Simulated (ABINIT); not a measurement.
# LaP2Ru2 (I4/mmm) in ABINIT: reference runs, part 2 of 2

ABINIT 10.8.3 (patched build). The steps go on from the part before.

### 3 Single point, PBE

Input file run.py:

```python
import json, os
import numpy as np
from ase.units import GPa
from ase.calculators.abinit import Abinit, AbinitProfile
from ase.io import read

atoms = read('LaP2Ru2.xyz')

profile = AbinitProfile(command='abinit', pp_paths=[os.path.abspath('pseudos')])
params = dict(
    pps='pawxml', xc='PBE',
    ecut=544.2277,
    pawecutdg=1088.4554,
    kptopt=1,
    ngkpt=[9, 9, 9],
    nshiftk=1,
    shiftk=[0.0, 0.0, 0.0],
    ixc=11,
    nband=35,
    occopt=3,
    tsmear=0.05,
    nstep=100,
    tolvrs=1e-09,
    prtwf=0,
    prtden=0,
)

atoms.calc = Abinit(profile=profile, directory='run', **params)
energy = atoms.get_potential_energy()
forces = atoms.get_forces()
stress = atoms.get_stress()
print(f'energy {energy:.6f} eV')
print('forces (eV/A)')
print(np.round(forces, 5))
print('stress (GPa, Voigt, tension positive)', np.round(stress / GPa, 4))
json.dump(dict(energy=energy, forces=forces.tolist(), stress=stress.tolist(), cell=atoms.cell.tolist(), frac=atoms.get_scaled_positions(wrap=False).tolist()), open('results.json', 'w'))
```

Input file LaP2Ru2.xyz:

```xyz
5
Lattice="-2.0127148974 2.0127148974 5.4756243684 2.0127148974 -2.0127148974 5.4756243684 2.0127148974 2.0127148974 -5.4756243684" Properties=species:S:1:pos:R:3 pbc="T T T"
La     0.0000000000      0.0000000000      0.0000000000
Ru     2.0127148974      0.0000000000      2.7378121842
Ru     0.0000000000      2.0127148974      2.7378121842
P      0.0000000000      0.0000000000      3.8867103175
P      0.0000000000      0.0000000000      7.0645384193
```

Potentials or basis: JTH PAW PBE v2.0.

Launch:

```bash
> python run.py
```

Output:

```text
energy -6446.830670 eV
forces (eV/A)
[[ 0.     -0.     -0.    ]
 [-0.     -0.     -0.    ]
 [-0.     -0.     -0.    ]
 [-0.     -0.      0.3977]
 [ 0.      0.     -0.3977]]
stress (GPa, Voigt, tension positive) [-2.5362 -2.5362 -1.6842  0.      0.      0.    ]
```

abinit.in:

```text
ecut 544.2277 eV
ixc 11
kptopt 1
natom 5
nband 35
ngkpt
9 9 9
nshiftk 1
nsppol 1
nstep 100
occopt 3
pawecutdg 1088.4554 eV
prtden 0
prtwf 0
shiftk
0.0 0.0 0.0
tolvrs 1e-09
tsmear 0.05 eV
#Definition of the unit cell
acell
1.00000000000000 1.00000000000000 1.00000000000000 Angstrom
rprim
-2.01271489740000 2.01271489740000 5.47562436840000
2.01271489740000 -2.01271489740000 5.47562436840000
2.01271489740000 2.01271489740000 -5.47562436840000
chkprim 0 # Allow non-primitive cells
#Definition of the atom types
ntypat 3
znucl 15 44 57
#Enumerate different atomic species
typat
 3 2 2 1 1
pseudos "./pseudos/P.GGA_PBE-JTH.xml,
./pseudos/Ru.GGA_PBE-JTH.xml,
./pseudos/La.GGA_PBE-JTH.xml"
#Definition of the atoms
xcart
0.00000000000000 0.00000000000000 0.00000000000000
3.80347992547797 0.00000000000000 5.17371521211741
0.00000000000000 3.80347992547797 5.17371521211741
0.00000000000000 0.00000000000000 7.34481803053969
0.00000000000000 0.00000000000000 13.35004281792993
chkexit 1 # abinit.exit file in the running directory terminates after the current SCF
```

abinit.abo:

```text
.Version 10.8.3 of ABINIT
 Symmetries : space group I4/m m m (#139); Bravais tI (body-center tetrag.)
================================================================================
 Values of the parameters that define the memory need of the present run
     intxc =       0    ionmov =       0      iscf =      17    lmnmax =      32
     lnmax =       8     mgfft =      48  mpssoang =       4    mqgrid =    3001
     natom =       5  nloc_mem =       2    nspden =       1   nspinor =       1
    nsppol =       1      nsym =      16    n1xccc =       1    ntypat =       3
    occopt =       3   xclevel =       2
       mpw =        2589          nfft =      110592          nkpt =          75
 PAW method is used; the additional fine FFT grid is defined by:
   mgfftf=        72    nfftf =    373248
================================================================================
================================================================================

--------------------------------------------------------------------------------
------------- Echo of variables that govern the present computation ------------
--------------------------------------------------------------------------------
 -outvars: echo values of preprocessed input variables --------
            acell      1.8897261259E+00  1.8897261259E+00  1.8897261259E+00 Bohr
              amu      3.09737620E+01  1.01070000E+02  1.38905500E+02
          chkexit           1
          chkprim           0
             ecut      1.99999991E+01 Hartree
                       outvar_i_n : Printing only first  50 k-points.
              ixc          11
                       outvar_i_n : Printing only first  50 k-points.
         kptrlatt        9    0    0      0    9    0      0    0    9
          kptrlen      6.84626387E+01
            natom           5
            nband          35
            ngfft          48      48      48
          ngfftdg          72      72      72
             nkpt          75
            nstep         100
             nsym          16
           ntypat           3
                       prtocc : prtvol=0, do not print more k-points.
           occopt           3
        pawecutdg      3.99999982E+01 Hartree
         pawxcdev           0
           prtden           0
            prtwf           0
            rprim     -2.0127148974E+00  2.0127148974E+00  5.4756243684E+00
                       2.0127148974E+00 -2.0127148974E+00  5.4756243684E+00
                       2.0127148974E+00  2.0127148974E+00 -5.4756243684E+00
          spgroup         139
           tolvrs      1.00000000E-09
           tsmear      1.83746611E-03 Hartree
            typat      3  2  2  1  1
           useylm           1
                       outvars : Printing only first  50 k-points.
           xangst      0.0000000000E+00  0.0000000000E+00  0.0000000000E+00
[... 201 lines left out ...]
 Eigenvalues (hartree) for nkpt=  75  k points:
 kpt#   1, nband= 35, wtk=  0.00137, kpt=  0.0000  0.0000  0.0000 (reduced coord)
  -2.31062   -2.30839   -1.21825   -1.21825   -1.20708   -1.20708   -1.20628   -1.20338
  -0.84094   -0.24702   -0.23778   -0.23778   -0.10111   -0.04452    0.12080    0.16776
   0.16776    0.18959    0.19431    0.23003    0.23003    0.30044    0.31077    0.33208
   0.33749    0.33749    0.34809    0.40514    0.41857    0.41857    0.43555    0.43819
   0.44248    0.44618    0.46422
      occupation numbers for kpt#   1
   2.00000    2.00000    2.00000    2.00000    2.00000    2.00000    2.00000    2.00000
   2.00000    2.00000    2.00000    2.00000    2.00000    2.00000    2.00000    2.00000
   2.00000    2.00000    2.00000    2.00000    2.00000    2.00000    2.00000    2.00000
   2.00000    2.00000    1.99914    0.00000    0.00000    0.00000    0.00000    0.00000
   0.00000    0.00000    0.00000
 prteigrs : prtvol=0 or 1, do not print more k-points.

--- !EnergyTerms
iteration_state     : {dtset: 1, }
comment             : Components of total free energy in Hartree
kinetic             :  3.84808342088664E+01
hartree             :  6.42001950443458E+01
xc                  : -2.29595751173646E+01
Ewald energy        : -1.68559936191677E+02
psp_core            :  1.13969828250304E+01
local_psp           : -1.77498433239164E+02
PAW spherical_terms :  1.80241422504587E+01
internal            : -2.36915790219505E+02
'-kT*entropy'       : -8.67067190247504E-04
total_energy        : -2.36916657286695E+02
total_energy_eV     : -6.44683066953497E+03
...

--- !EnergyTermsDC
iteration_state     : {dtset: 1, }
comment             : '"Double-counting" decomposition of free energy'
band_energy         : -2.11349466040364E+01
Ewald energy        : -1.68559936191677E+02
psp_core            :  1.13969828250304E+01
xc_dc               : -6.34794150016667E+01
PAW spherical_terms :  4.86152480946844E+00
internal            : -2.36915790162882E+02
'-kT*entropy'       : -8.67067190247504E-04
total_energy_dc     : -2.36916657230072E+02
total_energy_dc_eV  : -6.44683066799418E+03
...

--- !EnergyTermsWithPAWCore
iteration_state     : {dtset: 1, }
comment             : 'Components of total free energy, including PAW core contributions'
Total energy        : -1.82400339031394E+04
Total energy DC     : -1.82400339030828E+04
Total energy (eV)   : -4.96336607678115E+05
Total energy DC (eV): -4.96336607676575E+05
...

 Cartesian components of stress tensor (hartree/bohr^3)
  sigma(1 1)= -8.62040903E-05  sigma(3 2)=  0.00000000E+00
  sigma(2 2)= -8.62040903E-05  sigma(3 1)=  0.00000000E+00
  sigma(3 3)= -5.72457533E-05  sigma(2 1)=  0.00000000E+00

-Cartesian components of stress tensor (GPa)         [Pressure=  2.2522E+00 GPa]
- sigma(1 1)= -2.53621190E+00  sigma(3 2)=  0.00000000E+00
- sigma(2 2)= -2.53621190E+00  sigma(3 1)=  0.00000000E+00
- sigma(3 3)= -1.68422821E+00  sigma(2 1)=  0.00000000E+00

== END DATASET(S) ==============================================================
================================================================================

 -outvars: echo values of variables after computation  --------
            acell      1.8897261259E+00  1.8897261259E+00  1.8897261259E+00 Bohr
           etotal     -2.3691665723E+02
            fcart      6.8443698364E-31 -3.4694469520E-19 -1.7347234760E-19
                      -1.4933159339E-30 -3.4694469520E-19 -1.7347234760E-19
                      -5.5999325496E-31 -3.4694469520E-19 -1.7347234760E-19
                      -2.2972421402E-19 -5.7666890921E-19  7.7339659703E-03
                       2.2972421402E-19  1.6175029948E-18 -7.7339659703E-03
            rprim     -2.0127148974E+00  2.0127148974E+00  5.4756243684E+00
                       2.0127148974E+00 -2.0127148974E+00  5.4756243684E+00
                       2.0127148974E+00  2.0127148974E+00 -5.4756243684E+00
           strten     -8.6204090295E-05 -8.6204090295E-05 -5.7245753259E-05
                       0.0000000000E+00  0.0000000000E+00  0.0000000000E+00
           xangst      0.0000000000E+00  0.0000000000E+00  0.0000000000E+00
                       2.0127148974E+00  0.0000000000E+00  2.7378121842E+00
                      -1.1750094465E-16  2.0127148974E+00  2.7378121842E+00
                       2.8436442107E-17 -2.8436442107E-17  3.8867103176E+00
                       8.9064502544E-17 -8.9064502544E-17  7.0645384192E+00
             xred      0.0000000000E+00  0.0000000000E+00  0.0000000000E+00
                       2.5000000000E-01  7.5000000000E-01  5.0000000000E-01
                       7.5000000000E-01  2.5000000000E-01  5.0000000000E-01
                       3.5491024001E-01  3.5491024001E-01  0.0000000000E+00
                       6.4508975999E-01  6.4508975999E-01  0.0000000000E+00
 Calculation completed.
```

It took 11 min on 1 thread of Arm Neoverse V1, shared host; peak memory 0.45 GiB.

What came out:

| Item | Value |
| --- | --- |
| Free energy | -6446.8307 eV |
| Pressure | 2.3 GPa |
| Largest force | 0.398 eV/Å |
| Band gap on the k mesh | none (metal or under the smearing width) |
| Valence electrons inside the program's atomic spheres | La 7.91; Ru 13.87; P 1.59 |

Forces in eV/Å, atoms in the order of the input:
```
La   0.000  0.000  0.000
Ru   0.000  0.000  0.000
Ru   0.000  0.000  0.000
P    0.000  0.000  0.398
P    0.000  0.000 -0.398
```

Levels at points of the mesh, in eV from the Fermi level:
| k point | band 24 | band 25 | band 26 | band 27 | band 28 | band 29 | band 30 | band 31 |
| --- | --- | --- | --- | --- | --- | --- | --- | --- |
| (0.00, 0.00, 0.00) | -0.82 | -0.68 | -0.68 | -0.39 | 1.16 | 1.53 | 1.53 | 1.99 |

The run has no spin-orbit coupling, so splittings on La are missing.
